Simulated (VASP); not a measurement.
# SiTe2 (P-3m1) in VASP: further runs, part 2 of 3

VASP 6.6.1.

### 3 Single point, PBE, spin-orbit coupling, no magnetisation

File INCAR:

```
SYSTEM = SiTe2
PREC     = Accurate       ! precision mode
ENCUT    = 650            ! plane-wave cutoff, eV
EDIFF    = 1E-7           ! SCF threshold, eV
ISMEAR   = 0              ! smearing method
SIGMA    = 0.02           ! smearing width, eV
LREAL    = .FALSE.        ! projectors in reciprocal space
LASPH    = .TRUE.         ! aspherical terms in the spheres
NELM     = 100            ! most SCF steps
ALGO     = Normal         ! electronic algorithm
ISIF     = 2              ! what is computed and relaxed
LWAVE    = .FALSE.        ! write WAVECAR
LCHARG   = .FALSE.        ! write CHGCAR
MAGMOM   = 0 0 0 0 0 0 0 0 0 ! initial moments
LORBIT   = 11             ! projections on sites
LSORBIT  = .TRUE.         ! spin-orbit coupling
GGA_COMPAT= .FALSE.      
GGA      = PE             ! functional
NBANDS   = 32             ! bands
```

File KPOINTS:

```
Automatic mesh
0
G
  6 6 3
  0 0 0
```

File POSCAR:

```
SiTe2
1.0
    3.8004703723      0.0000000000      0.0000000000
   -1.9002351861      3.2913038887      0.0000000000
    0.0000000000      0.0000000000      7.0790864000
Te Si
2 1
Direct
    0.6666666667      0.3333333333      0.2265916000
    0.3333333333      0.6666666667      0.7734084000
    0.0000000000      0.0000000000      0.0000000000
```

Potentials or basis: VASP PAW PBE potentials, release 64 (Te, Si).

Launch:

```bash
$ cat potpaw_PBE.64/Te/POTCAR potpaw_PBE.64/Si/POTCAR > POTCAR
$ mpirun -np 1 vasp_ncl > vasp.out
```

OUTCAR:

```text
SYSTEM = SiTe2
   PREC = Accurate
   ENCUT = 650
   EDIFF = 1E-7
   ISMEAR = 0
   LREAL = .FALSE.
   LASPH = .TRUE.
   NELM = 100
   ISIF = 2
   LORBIT = 11
   LSORBIT = .TRUE.
   GGA = PE

 Found     17 irreducible k-points:

 Following reciprocal coordinates:
            Coordinates               Weight
  0.000000  0.000000  0.000000      1.000000
  0.166667 -0.000000  0.000000      6.000000
  0.333333 -0.000000  0.000000      6.000000
  0.500000 -0.000000  0.000000      3.000000
  0.166667  0.166667  0.000000      6.000000
  0.333333  0.166667  0.000000     12.000000
   k-points           NKPTS =     17   k-points in BZ     NKDIM =     17   number of bands    NBANDS=     32
   number of dos      NEDOS =    301   number of ions     NIONS =      3
   total plane-waves  NPLWV =  61440
   dimension x,y,z NGX =    32 NGY =   32 NGZ =   60
   dimension x,y,z NGXF=    64 NGYF=   64 NGZF=  120
   ions per type =               2   1
   NGX,Y,Z   is equivalent  to a cutoff of  14.00, 14.00, 14.09 a.u.
   NGXF,Y,Z  is equivalent  to a cutoff of  28.00, 28.00, 28.18 a.u.
 SYSTEM =  SiTe2
   PREC   = accura    normal or accurate (medium, high low for compatibility)
   ISTART =      0    job   : 0-new  1-cont  2-samecut
   ICHARG =      2    charge: 1-file 2-atom 10-const
   ISPIN  =      1    spin polarized calculation?
   LNONCOLLINEAR =      T non collinear calculations
   LSORBIT =      T    spin-orbit coupling
   LASPH  =      T    aspherical Exc in radial PAW
   ENCUT  =  650.0 eV  47.77 Ry    6.91 a.u.   7.90  7.90 14.72*2*pi/ulx,y,z
   NELM   =    100;   NELMIN=  2; NELMDL= -5     # of ELM steps
   EDIFF  = 0.1E-06   stopping-criterion for ELM
   LREAL  =      F    real-space projection
   EDIFFG = 0.1E-05   stopping-criterion for IOM
   NSW    =      0    number of steps for IOM
   IBRION =     -1    ionic relax: 0-MD 1-quasi-New 2-CG
   NFREE  =      0    steps in history (QN), initial steepest desc. (CG)
   ISIF   =      2    stress and relaxation
   ISYM   =      2    0-nonsym 1-usesym 2-fastsym
   POTIM  = 0.5000    time-step for ionic-motion
   TEBEG  =    0.0;   TEEND  =   0.0 temperature during run
   PSTRESS=    0.0 pullay stress
   NELECT =      16.0000    total number of electrons
[... 260 lines left out ...]
      1.90024      1.09710      1.60406        -0.000000      0.000000      0.298121
     -0.00000      2.19420      5.47502         0.000000      0.000000     -0.298121
      0.00000      0.00000      0.00000        -0.000000      0.000000      0.000000
 -----------------------------------------------------------------------------------
    total drift:                               -0.000000     -0.000000     -0.000000

  FREE ENERGIE OF THE ION-ELECTRON SYSTEM (eV)
  ---------------------------------------------------
  free  energy   TOTEN  =       -11.7917121360 eV

  energy  without entropy=      -11.7916050550  energy(sigma->0) =      -11.79165860

 Spin-Orbit-Coupling matrix elements

 Ion:    1  E_soc:     -0.2312818
 l=   1
     0.0000000    -0.0370432    -0.0412241
    -0.0370432     0.0000000    -0.0370432
    -0.0412241    -0.0370432     0.0000000
 l=   2
     0.0000000    -0.0000243     0.0000000    -0.0000243    -0.0001309
    -0.0000243     0.0000000    -0.0000534     0.0000042    -0.0000243
     0.0000000    -0.0000534     0.0000000    -0.0000534     0.0000000
    -0.0000243     0.0000042    -0.0000534     0.0000000    -0.0000243
    -0.0001309    -0.0000243     0.0000000    -0.0000243     0.0000000
 l=   3
     0.0000000     0.0000000     0.0000000     0.0000000     0.0000000     0.0000000     0.0000000
     0.0000000     0.0000000     0.0000000     0.0000000     0.0000000     0.0000000     0.0000000
     0.0000000     0.0000000     0.0000000     0.0000000     0.0000000     0.0000000     0.0000000
     0.0000000     0.0000000     0.0000000     0.0000000     0.0000000     0.0000000     0.0000000
[... 29 lines left out ...]
 l=   2
     0.0000000     0.0000000     0.0000000     0.0000000     0.0000000
     0.0000000     0.0000000     0.0000000     0.0000000     0.0000000
     0.0000000     0.0000000     0.0000000     0.0000000     0.0000000
     0.0000000     0.0000000     0.0000000     0.0000000     0.0000000
     0.0000000     0.0000000     0.0000000     0.0000000     0.0000000
 l=   3
     0.0000000     0.0000000     0.0000000     0.0000000     0.0000000     0.0000000     0.0000000
     0.0000000     0.0000000     0.0000000     0.0000000     0.0000000     0.0000000     0.0000000
     0.0000000     0.0000000     0.0000000     0.0000000     0.0000000     0.0000000     0.0000000
     0.0000000     0.0000000     0.0000000     0.0000000     0.0000000     0.0000000     0.0000000
     0.0000000     0.0000000     0.0000000     0.0000000     0.0000000     0.0000000     0.0000000
     0.0000000     0.0000000     0.0000000     0.0000000     0.0000000     0.0000000     0.0000000
     0.0000000     0.0000000     0.0000000     0.0000000     0.0000000     0.0000000     0.0000000

 total charge

# of ion       s       p       d       tot
------------------------------------------
    1        1.397   1.930   0.041   3.368
    2        1.397   1.930   0.041   3.368
    3        0.775   0.727   0.000   1.502
--------------------------------------------------
tot          3.569   4.587   0.083   8.239

 magnetization (x)

# of ion       s       p       d       tot
------------------------------------------
    1       -0.000   0.000  -0.000  -0.000
    2       -0.000   0.000  -0.000  -0.000
    3        0.000   0.000   0.000   0.000
--------------------------------------------------
tot         -0.000   0.000  -0.000  -0.000

 magnetization (y)

# of ion       s       p       d       tot
------------------------------------------
    1        0.000   0.000   0.000   0.000
    2        0.000   0.000   0.000   0.000
    3        0.000  -0.000   0.000  -0.000
--------------------------------------------------
tot          0.000   0.000   0.000   0.000

 magnetization (z)

# of ion       s       p       d       tot
------------------------------------------
    1        0.000   0.000   0.000   0.000
    2        0.000   0.000   0.000   0.000
    3       -0.000   0.000   0.000  -0.000
--------------------------------------------------
tot         -0.000   0.000   0.000  -0.000
```

OSZICAR:

```text
N       E                     dE             d eps       ncg     rms          rms(c)
DAV:   1     0.663442754103E+02    0.66344E+02   -0.65194E+03  1088   0.963E+02
DAV:   2    -0.633785425805E+01   -0.72682E+02   -0.67816E+02  1384   0.144E+02
DAV:   3    -0.117448430481E+02   -0.54070E+01   -0.53223E+01  1416   0.381E+01
DAV:   4    -0.118615901066E+02   -0.11675E+00   -0.11669E+00  1328   0.635E+00
DAV:   5    -0.118655179832E+02   -0.39279E-02   -0.39278E-02  1472   0.118E+00    0.960E+00
DAV:   6    -0.118045086830E+02    0.61009E-01   -0.36184E-02  1272   0.152E+00    0.539E+00
DAV:   7    -0.117925321543E+02    0.11977E-01   -0.23284E-02  1368   0.908E-01    0.301E+00
DAV:   8    -0.117915600257E+02    0.97213E-03   -0.54596E-03  1304   0.426E-01    0.472E-01
DAV:   9    -0.117916317938E+02   -0.71768E-04   -0.51434E-04  1272   0.159E-01    0.162E-01
DAV:  10    -0.117916898717E+02   -0.58078E-04   -0.19627E-04  1288   0.774E-02    0.542E-02
DAV:  11    -0.117917036858E+02   -0.13814E-04   -0.14432E-05  1368   0.207E-02    0.213E-02
DAV:  12    -0.117917094165E+02   -0.57307E-05   -0.34416E-06  1232   0.991E-03    0.741E-03
DAV:  13    -0.117917113681E+02   -0.19516E-05   -0.15968E-06  1280   0.647E-03    0.417E-03
DAV:  14    -0.117917119804E+02   -0.61235E-06   -0.39995E-07  1264   0.334E-03    0.182E-03
DAV:  15    -0.117917121127E+02   -0.13225E-06   -0.21173E-07  1208   0.245E-03    0.104E-03
DAV:  16    -0.117917121360E+02   -0.23311E-07   -0.14830E-08   976   0.670E-04
   1 F= -.11791712E+02 E0= -.11791659E+02  d E =-.107081E-03  mag=     0.0000    -0.0000    -0.0000
```

stdout:

```text
POSCAR found type information on POSCAR TeSi
 POSCAR found :  2 types and       3 ions
 scaLAPACK will be used
 LDA part: xc-table for (Slater+PW92), standard interpolation
 POSCAR, INCAR and KPOINTS ok, starting setup
 FFT: planning ... GRIDC
 FFT: planning ... GRID_SOFT
 FFT: planning ... GRID
 WAVECAR not read
 entering main loop
```

Wall time 2 min (1 thread of Intel Xeon Platinum 8375C at 2.90GHz (Ice Lake), shared host); peak memory 0.52 GiB.

The run converged, but some of its settings lie outside the range that counts as converged, so its numbers aren't taken as properties of the crystal.

What came out:

```
Free energy                                           : -11.7917 eV
Pressure                                              : 0.9 GPa
Largest force                                         : 0.298 eV/Å
Valence electrons inside the program's atomic spheres : Te 3.37; Si 1.50
```

Caveat: this functional lacks dispersion, which binds the layers, so the pressure and a relaxed spacing across them are unreliable.

### 4 Single point, PBE, spin-orbit coupling, no magnetisation

Changes to INCAR since step 3:

```diff
@@ -2,3 +2,3 @@
 PREC     = Accurate       ! precision mode
-ENCUT    = 650            ! plane-wave cutoff, eV
+ENCUT    = 400            ! plane-wave cutoff, eV
 EDIFF    = 1E-7           ! SCF threshold, eV
```

File KPOINTS:

```
Automatic mesh
0
G
  8 8 4
  0 0 0
```

POSCAR is that of step 3.

Launch:

```bash
$ cat potpaw_PBE.64/Te/POTCAR potpaw_PBE.64/Si/POTCAR > POTCAR
$ mpirun -np 1 vasp_ncl > vasp.out
```

It took 2.3 min on 1 thread of Intel Xeon Platinum 8375C at 2.90GHz (Ice Lake), shared host; peak memory 0.38 GiB.

These settings aren't checked as converged: the numbers below hold their error.

Results:

| Item | Value |
| --- | --- |
| Free energy | -11.7979 eV |
| Pressure | 0.9 GPa |
| Largest force | 0.295 eV/Å |
| Valence electrons inside the program's atomic spheres | Te 3.37; Si 1.50 |

Caveat: this functional lacks dispersion, which binds the layers, so the pressure and a relaxed spacing across them are unreliable.

(Part 2 of 3 ends here.)
